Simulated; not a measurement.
The system is YbS.

```
Yb S
1.0
     0.00000    2.83850    2.83850
     2.83850    0.00000    2.83850
     2.83850    2.83850    0.00000
Yb S
1 1
Cartesian
  2.8385 2.8385 2.8385
  0.0000 0.0000 0.0000
```

Base run:

```yaml
Program: an electronic-structure code
Functional: PBEsol
Potentials_or_basis: built-in PAW
Cutoff: "420 eV (not typed: the program's choice for these potentials)"
k_mesh: 8 × 8 × 8
Occupations: fermi-dirac, width 0.05 eV
Spin: collinear spin, ferromagnetic start
Starting_moments: "[1.0, 0.0] μB"
Hubbard_terms: Yb f U = 2 eV
```

Its results: band gap on the k mesh none (metal or under the smearing width); pressure -4.7 GPa; net moment 0.00 μB per cell.

Task: The run is repeated on the same cell with these changes: hubbard terms from Yb f U = 2 eV to Yb f U = 4 eV. What comes out?

Result: Band gap on the k mesh 0.30 eV, indirect (least direct gap 0.54 eV); pressure -3.3 GPa; net moment 0.00 μB per cell.

Caveats: the magnetic or orbital state may not be the lowest; spin-orbit coupling is left out, which moves the levels of the heavy elements; the PAW data sets come from PBE, with cores solved anew for the run's functional, which leaves a small shift of forces and pressure.

A k mesh can miss the band edges.

Cost: of two timed runs behind this (inputs of 2 atoms), the shorter took 25 s of wall time and the longer 28 s, on 2 threads of Arm Neoverse V2. Launch command: `dft run input.yaml --threads 2 --pin off --max-ram 5632MiB --backend cpu --events-out ev --progress --plain --runs-dir out`. The hosts were shared with other jobs. The program was a development build.
